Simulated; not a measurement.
Crystal: MnRh.

```xyz
2
Lattice="3.0440 0.0000 0.0000 0.0000 3.0440 0.0000 0.0000 0.0000 3.0440" Properties=species:S:1:pos:R:3 pbc="T T T"
Rh    1.5220    1.5220    1.5220
Mn    0.0000    0.0000    0.0000
```

Base run:

| Property | Result |
| --- | --- |
| Program | unnamed code |
| Functional | PBE |
| Potentials or basis | built-in PAW |
| Cutoff | 420 eV (not typed: the program's choice for these potentials) |
| k mesh | 7 × 7 × 7 |
| Occupations | fermi-dirac, width 0.05 eV |
| Spin | collinear spin, ferromagnetic start |
| Starting moments | [0.3, 2.0] μB |
| Fixed moment | 2.3 μB |

Its results: pressure -9.3 GPa; site moments Rh -0.26; Mn +2.55 μB.

Task: The run is repeated on the same cell with these changes: fixed moment from 2.3 μB to 1.1 μB; moments at the start from [0.3, 2.0] to [0.14, 0.96]. What comes out?

Result: Pressure -14.2 GPa; site moments Rh -0.29; Mn +1.41 μB.

Caveats: the total moment is fixed, so each spin has its own Fermi level; the starting moments weren't kept; the thresholds are loose for stress.

Cost: of two timed runs behind this (PBE single point; inputs of 2 atoms), the shorter took 1.6 s of wall time and the longer 1.7 s, on 2 threads of Arm Neoverse V1. The hosts were shared with other jobs. The program was a development build.
